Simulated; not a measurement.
# Mn3SnN (Pm-3m): notebook

One crystal, Mn3SnN, is run at these levels: PBEsol, PBEsol+D3(BJ), PBEsol+D3(BJ)-ATM, PBEsol+D4; tasks: relaxation of cell and atoms.

Everything below comes from runs of the program. Logs are shortened: lines on timing, memory, paths and dates and some standing lists are left out, and cuts for length are marked.

### 1 The crystal as given

Symmetry: Pm-3m, No. 221, cubic system. Conventional cell: a = 4.060 Å, b = 4.060 Å, c = 4.060 Å, α = 90.00°, β = 90.00°, γ = 90.00°. Sn (site symmetry m-3m) has 12 Mn at 2.87 Å as nearest neighbours. Mn (site symmetry 4/mmm) has 2 N at 2.03 Å as nearest neighbours. Around N (site symmetry m-3m) lie 6 Mn at 2.03 Å.

### 2 Relaxation of cell and atoms, PBEsol, collinear spin, ferromagnetic start

input.yaml

```yaml
crystal:
  lattice:
    - [4.06, 0.0, 0.0]
    - [0.0, 4.06, 0.0]
    - [0.0, 0.0, 4.06]
  atoms:
    - { symbol: Sn, position: [0.0, 0.0, 0.0] }
    - { symbol: Mn, position: [0.5, 0.5, 0.0], spin: 4.0 }
    - { symbol: Mn, position: [0.5, 0.0, 0.5], spin: 4.0 }
    - { symbol: Mn, position: [0.0, 0.5, 0.5], spin: 4.0 }
    - { symbol: "N", position: [0.5, 0.5, 0.5] }
hamiltonian:
  xc: pbesol
  pseudopotentials: { kind: paw }
magnetization:
  spin_polarized: true
kpoints:
  mp_grid: { grid: [7, 7, 7] }
scf:
  occupations: { method: fermi_dirac, width: 0.05 }
output:
  forces: true
  stress: true
  eigenvalues: true
  write_density: true
  write_potential: true
  elf: true
  volumetric_format: npy
relax:
  f_tol: 0.01
  max_steps: 40
  cell: { stress_tol: 0.05 }
```

Potentials or basis: built-in PAW.

Launch:

```console
$ dft run input.yaml --threads 2 --pin off --max-ram 5632MiB --backend cpu --events-out ev --progress --plain --runs-dir out
```

What it wrote:

```text
Warning: RAYON_NUM_THREADS=2 ignored (pool sized by the plan → 2); use --threads N
Engine: dft, aarch64-unknown-linux-gnu
Pseudopotentials: kind: paw
Pseudopotential: Sn, paw, valence charge 14, recommended cutoff 420 eV (normal), Sn.paw
Pseudopotential: Mn, paw, valence charge 15, recommended cutoff 420 eV (normal), Mn.paw
Pseudopotential: N, paw, valence charge 5, recommended cutoff 420 eV (normal), N.paw
Functional definition: PBEsol
  exchange = pbesol_x
  correlation = pbesol_c
Crystal: 5 atoms, lattice volume = 66.923 Å³
Basis set: ecut = 420 eV, 1357 PW (Γ), exchange–correlation on 60×60×60 points (8 copies of the dense FFT grid, shifted against one another)
Bands: 46, of which v1, the nominal top of the filled ones, is band 32 counted from 1 (31 counted from 0)
Symmetry: 48 space group operations
Space group: Pm-3m (ITA 221), of the structure as read, at distance tolerance 4.1e-5 Å
Magnetic group: BNS 221.92 (UNI 1594), of the structure as read, at distance tolerance 4.1e-5 Å
k-points: 20 of 343
Non-local potential: Sn, projectors of the file, l = 0: 2, l = 1: 2, l = 2: 2, l = 3: 2
Non-local potential: Mn, projectors of the file, l = 0: 3, l = 1: 2, l = 2: 3, l = 3: 1
Non-local potential: N, projectors of the file, l = 0: 2, l = 1: 2, l = 2: 1
PAW form: soft (Blöchl's): semilocal exchange-correlation on the pseudo side does not see the compensation charge
PAW frozen core: Sn, regenerated for the run's functional, and the local potential with it (the file was generated under x = pbe(κ = 0.804, μ = 0.2195149727645171), c = pbe(β = 0.06672455060314922))
PAW frozen core: Mn, regenerated for the run's functional, and the local potential with it (the file was generated under x = pbe(κ = 0.804, μ = 0.2195149727645171), c = pbe(β = 0.06672455060314922))
PAW frozen core: N, regenerated for the run's functional, and the local potential with it (the file was generated under x = pbe(κ = 0.804, μ = 0.2195149727645171), c = pbe(β = 0.06672455060314922))
PAW one-centre angular grid: Sn, 590 points (default); XC on 64 Gauss nodes
PAW one-centre angular grid: Mn, 590 points (default); XC on 64 Gauss nodes
PAW one-centre angular grid: N, 110 points (default); XC on 64 Gauss nodes
Initial density: superposition of atomic densities (chi_scale 0.1, normalization cell, long waves kept (reshape's long-wave potential 0.01 eV rms))
Starting moments: Σ|m| = 12 μB on 3 of 5 sites
Initial wavefunctions: pseudopotential atomic-orbital guess
Functional: x = pbesol(κ = 0.804, μ = 0.12345679012345678), c = pbesol(β = 0.046)
iter 1 solved again at ethr=1.23e-3 eV; its pass at ethr=3.10e-3 eV (dr2=7.87e-1 eV) is discarded
SCF iter   1: F=—  HF=-17931.534132 eV  |F-HF|=—  |Δ(HF+E_count)|=         —  Δρ=3.07e-2 (↑3.07e-2 ↓3.01e-2)  dr2=7.90e-1  dr2_m=3.31e-1  M=10.322 μB ∫|m|=10.726 μB  β_m=0.30  ethr=1.23e-3  ⟨swp⟩=1.4  Hψ=8599  notcnv=0
Mixer restart at iter 1: flushing history
preconditioner: auto → Kerker (q_TF=auto, 2.708 Å⁻¹)  [metal: Δε(μ)=0.009 eV  Ē_g=12.610 eV  σ=0.050 eV  W_gap=0.05  n_scr=26 (ndim 8)  ℏωp=28.7 eV  f_vac=0.000  D(μ)=3.40/eV (n_scr^D=26)]
spin=Collinear: Kerker preconditioning applied to the charge; magnetization (m = ρ↑ − ρ↓) channel mixes plain (no charge-response kernel on spin).
SCF iter   2: F=—  HF=-17932.738280 eV  |F-HF|=—  |Δ(HF+E_count)|=    1.20e0  Δρ=2.66e-2 (↑2.25e-2 ↓2.66e-2)  dr2=6.09e-1  dr2_m=2.25e-1  M=10.182 μB ∫|m|=10.580 μB  β_m=0.64  ethr=1.23e-3  ⟨swp⟩=2.1  Hψ=2351  notcnv=0  defer=1
SCF iter   3: F=—  HF=-17934.774247 eV  |F-HF|=—  |Δ(HF+E_count)|=    2.04e0  Δρ=1.53e-2 (↑1.53e-2 ↓1.49e-2)  dr2=1.52e-1  dr2_m=1.22e-1  M=9.402 μB ∫|m|=9.827 μB  β_m=0.82  ethr=9.52e-4  ⟨swp⟩=3.0  Hψ=3916  notcnv=0  defer=77
SCF iter   4: F=—  HF=-17934.873165 eV  |F-HF|=—  |Δ(HF+E_count)|=         —  Δρ=2.24e-2 (↑2.24e-2 ↓2.23e-2)  dr2=5.83e-2  dr2_m=2.96e-1  M=8.411 μB ∫|m|=8.932 μB  β_m=0.82  ethr=2.37e-4  ⟨swp⟩=2.4  Hψ=2879  notcnv=0  defer=136
Mixer restart at iter 4: flushing history
SCF iter   5: F=—  HF=-17934.838306 eV  |F-HF|=—  |Δ(HF+E_count)|=   3.49e-2  Δρ=9.89e-3 (↑9.89e-3 ↓5.76e-3)  dr2=2.44e-2  dr2_m=3.37e-2  M=8.299 μB ∫|m|=8.814 μB  β_m=0.91  ethr=9.11e-5  ⟨swp⟩=2.0  Hψ=2870  notcnv=0  defer=138
[... 144 lines left out ...]
SCF 9 converged in 6 iterations: F = -17935.835448 eV  dr2 = 1.21e-11
relax step   9: F+E_penalty+E_count = -17935.83544762 eV  Δ(F+E_penalty+E_count) = +1.346e-4 eV  max|allowed force component| = 1.875e-29 eV/Å  Δτ_max = 0.0000 Å  P = +0.000 GPa  Ω = 55.598 Å³  stress off target by 4.84e-4 GPa  SCF on the basis re-selected at this cell (its energy is not comparable with the rows above)  (6 SCF iters)
basis re-selected at this cell: Δ(F+E_penalty+E_count) = +1.346e-4 eV, ΔP = +0.001 GPa vs the last step (what re-selecting the basis moved, of the pressure what is left beyond the Pulay correction that the steps carried, after the strain that the cell walked since its last selection, with what the two solves' SCF thresholds leave and, on support functions, any second-order correction that the steps lacked; it is no measure of the basis error at this ecutwfc). This SCF's stress stands 4.84e-4 GPa from its target on what of the cell is left free (relax.cell.stress_tol is 5.00e-2 GPa) and its largest allowed force component is 1.87e-29 eV/Å (relax.f_tol is 1.00e-2 eV/Å): within both
an SCF from ferrimagnetic starting moments (0.00, 4.00, 4.00, -4.00, 0.00 Bohr magnetons, atom by atom) was not made, so that it is not known whether that order lies lower: the deck asks for what bars it, or types moments that do (magnetization.spin_polarized, in the input reference, names some of the keys), or the run goes by scf.lower_state_search: light, the default, which as a rule tries one only behind a close that has lost an order of both signs, or on which an open d or half-filled 4f shell of a PAW file has lost a moment that was set nearer to Hund's than to what is left; or, under a Hubbard U, one that names an f shell that the input leaves bare beside given moments, or a larger moment for a shell of low spin that is given one. standard, with a start from the atoms, tries one behind each close (in a relaxation, ahead of its steps or at their end). To set out from that order, type those moments (crystal.atoms[].spin; where shells were raised to Hund's moment, beside crystal.symmetry.detect: false) under scf.lower_state_search: light. The bands of the close that named these starting moments, or of the one ahead of a search that led to it (under cold or Methfessel-Paxton smearing those of the Gaussian ahead of it) read a cost of +91.76 meV for the turn to them, carried on from a small turn (+91.76 by the pairs of d shells alone)
SCF converged after 6 iterations
Magnetization: 2.4357 μB (33.2178 up, 30.7822 down)
Absolute magnetization: 2.7908 μB (∫|ρ↑−ρ↓|, with the PAW one-centre terms)
Spin contamination: 0.0305 ħ² per cell (⟨S²⟩ above its minimum at these occupations)
Per-site moments (μB) at R_I (Å): [(-0.0587466973285163, 1.1132567292474433), (0.7504781555808944, 0.7871913824524234), (0.7504781555808949, 0.7871913824524234), (0.7504781555808938, 0.7871913824524234), (-0.07015256470000786, 0.7871913824524234)]
Free energy (F): -17935.835448 eV
Harris-Foulkes:  -17935.835448 eV  (|F-HF|=1.46e-11)
Internal energy: -17935.801133 eV  (E = F + TS)
E sigma→0 (E₀):  -17935.818290 eV
Entropy (-TS):   -0.034315 eV (-6.863 meV/atom)
Fermi energy:    19.312324 eV
--- Per-component energies (eV) ---
  E_band       = -458.711751
  E_kinetic    = 1257.978189
  E_local      = -5818.729944  (includes V_loc(G=0)·N_el)
  E_nonlocal   = 741.734305
  E_hartree    = 2626.812338
  E_xc         = -784.724934
  E_vxc        = -618.540688  (∫ρ·V_xc dr)
  E_paw        = -8002.751707  (= ΣΔE_a)
  E_vpaw       = -1274.778628  (= ΣTr[D̂ρ^β])
  E_aug_tail   = 0.000068  (compensation charges beyond the density's cutoff)
  E_ewald      = -7956.941338
  E_core_change = 0.821889  (= ΣΔE_core)
  E_smearing   = -0.034315  (= −TS)
  E_closure    = 0.000000  (closes the sum)
  Σ components = -17935.835448   (vs F -17935.835448, Δ=0.00e0)
--- Forces (eV/Å), atoms counted from 1 ---
  atom   1  Sn     0.00000000     0.00000000     0.00000000
  atom   2  Mn     0.00000000     0.00000000    -0.00000000
  atom   3  Mn     0.00000000    -0.00000000    -0.00000000
  atom   4  Mn     0.00000000     0.00000000     0.00000000
  atom   5  N      0.00000000    -0.00000000    -0.00000000
  max |Σ_I F_I| component: 2.21e-29 eV/Å
--- Stress (GPa, compression-positive) ---
        0.000484       0.000000      -0.000000
        0.000000       0.000484      -0.000000
       -0.000000      -0.000000       0.000484
  P = ⅓ Tr σ = 0.0005 GPa (0.005 kbar)
--- Band table (eV; the first three rows and the last of 40) ---
  k-point 0 ↑: bands = ["-60.2756", "-60.2148", "-60.2148", "-29.3543", "-29.3543", "-29.3543", "-29.0827", "-29.0827", "-29.0827", "-29.0560", "-29.0560", "-29.0560", "-2.3358", "-2.3358", "-2.3130", "-2.3130", "-2.3130", "1.4194", "8.5309", "13.8060", "13.8060", "13.8060", "15.7056", "15.7056", "15.7056", "15.8980", "15.8980", "18.1592", "18.1592", "18.1592", "18.6087", "18.6087", "19.8066", "19.8066", "19.8066", "19.8239", "20.1585", "20.1585", "20.1585", "21.6919", "25.7558", "25.7558", "27.5516", "29.8312", "29.8312", "29.8312"]
  k-point 1 ↑: bands = ["-60.2729", "-60.2174", "-60.2148", "-29.3490", "-29.3490", "-29.3454", "-29.0849", "-29.0849", "-29.0834", "-29.0670", "-29.0592", "-29.0592", "-2.3331", "-2.3237", "-2.3123", "-2.3119", "-2.3119", "1.5284", "8.6578", "13.2651", "13.6992", "13.6992", "15.6695", "15.7068", "15.7068", "15.7504", "16.0548", "18.0384", "18.0384", "18.0884", "18.2042", "18.6042", "19.6984", "19.7316", "19.7316", "19.8069", "20.3553", "20.7185", "20.7185", "21.9091", "25.7565", "26.3105", "28.2925", "29.1657", "29.3153", "29.3153"]
  k-point 2 ↑: bands = ["-60.2657", "-60.2246", "-60.2147", "-29.3363", "-29.3363", "-29.3222", "-29.0951", "-29.0923", "-29.0923", "-29.0849", "-29.0648", "-29.0648", "-2.3270", "-2.3108", "-2.3096", "-2.3096", "-2.2964", "1.7924", "8.9343", "12.4445", "13.4944", "13.4944", "14.6583", "15.6253", "15.6253", "15.8614", "16.4788", "17.7849", "17.9191", "18.0228", "18.0228", "18.5755", "19.3564", "19.6240", "19.6240", "19.8077", "20.9130", "21.8285", "21.8285", "22.0129", "25.7677", "27.2778", "28.0328", "28.0866", "28.0866", "30.5376"]
  k-point 19 ↓: bands = ["-59.3030", "-59.2999", "-59.2999", "-28.9224", "-28.5473", "-28.5473", "-28.1482", "-28.1464", "-28.1464", "-27.9443", "-27.9443", "-27.9427", "-2.3582", "-2.3579", "-2.3579", "-2.2614", "-2.2614", "3.1631", "10.8461", "11.0054", "11.0054", "11.1418", "15.3833", "15.5335", "15.5335", "17.7924", "17.7924", "17.8898", "18.0347", "18.0347", "18.1645", "19.8395", "19.8395", "20.4274", "20.4410", "20.4410", "21.7947", "22.1586", "22.1586", "22.3577", "26.8072", "27.8102", "27.8102", "29.3921", "33.4280", "33.4280"]
--- Relaxed structure (7 steps of the walk, 7 accepted, 2 SCFs on fresh bases) ---
  F+E_penalty+E_count = -17935.83544762 eV   max|allowed force component| = 1.875e-29 eV/Å   (the final SCF, on the basis selected at the relaxed cell)
  cell:  # Å, volume = 55.5980 Å³
    - [3.8166854906784167, 5.376554428081032e-34, 2.301085048137666e-33]
    - [-1.685188701338831e-34, 3.8166854906784167, 3.851859888774472e-34]
    - [2.1726897185118504e-33, 3.851859888774472e-34, 3.8166854906784167]
  atoms:
    - { symbol: Sn, position: [7.214331175057216e-36, -2.7177274973957147e-37, -8.894380900813008e-37] }
    - { symbol: Mn, position: [0.5, 0.5, -1.4823968168065388e-37] }
    - { symbol: Mn, position: [0.5, -8.894380900977575e-37, 0.5] }
    - { symbol: Mn, position: [-6.917851811724647e-37, 0.5, 0.5] }
    - { symbol: N, position: [0.5, 0.5, 0.5] }
```

It took 42 s on 2 threads of Arm Neoverse V2, shared host; peak memory 0.44 GiB.

What came out:

- Free energy: -17935.8354 eV
- Relaxed volume: 11.12 Å³/atom
- Relaxed cell: a = 3.817 Å, b = 3.817 Å, c = 3.817 Å, α = 90.00°, β = 90.00°, γ = 90.00°
- Space group after relaxing (to 0.05 Å): Pm-3m (No. 221)
- Energy gained by relaxing: 200.8 meV/atom
- Ionic steps: 9
- Pressure after relaxing: 0.0 GPa
- Band gap on the k mesh: none (metal or under the smearing width)
- Net moment: 2.44 μB per cell
- Absolute moment: 2.79 μB per cell
- Site moments: Sn -0.06; Mn +0.75; N -0.07 μB

The path:
```
step  energy change (eV)  largest force (eV/Å)  volume (Å³)
   1              0.0000                0.0000        66.92
   2             -0.5450                0.0000        62.18
   3             -0.9359                0.0000        53.32
   4             -1.0057                0.0000        56.27
   5             -1.0117                0.0000        55.69
   6             -1.0119                0.0000        55.64
   7             -1.0041                0.0000        55.64
   8             -1.0042                0.0000        55.60
   9             -1.0041                0.0000        55.60
```

Final structure:
```yaml
crystal:
  lattice:
    - [3.81669, 0.00000, 0.00000]
    - [0.00000, 3.81669, 0.00000]
    - [0.00000, 0.00000, 3.81669]
  atoms:
    - { symbol: Sn, position: [0.00000, 0.00000, 0.00000] }
    - { symbol: Mn, position: [0.50000, 0.50000, 0.00000] }
    - { symbol: Mn, position: [0.50000, 0.00000, 0.50000] }
    - { symbol: Mn, position: [0.00000, 0.50000, 0.50000] }
    - { symbol: N, position: [0.50000, 0.50000, 0.50000] }
```

Caveat: the volume moved by over 15 %; the plane-wave basis is chosen anew once the cell has moved, so the energies of steps on either side of that aren't comparable; only a ferromagnetic start was run, and an antiferromagnetic order may lie lower in energy; the PAW data sets come from PBE, with cores solved anew for the run's functional, which leaves a small shift of forces and pressure.

(Part 1 of 2 ends here.)
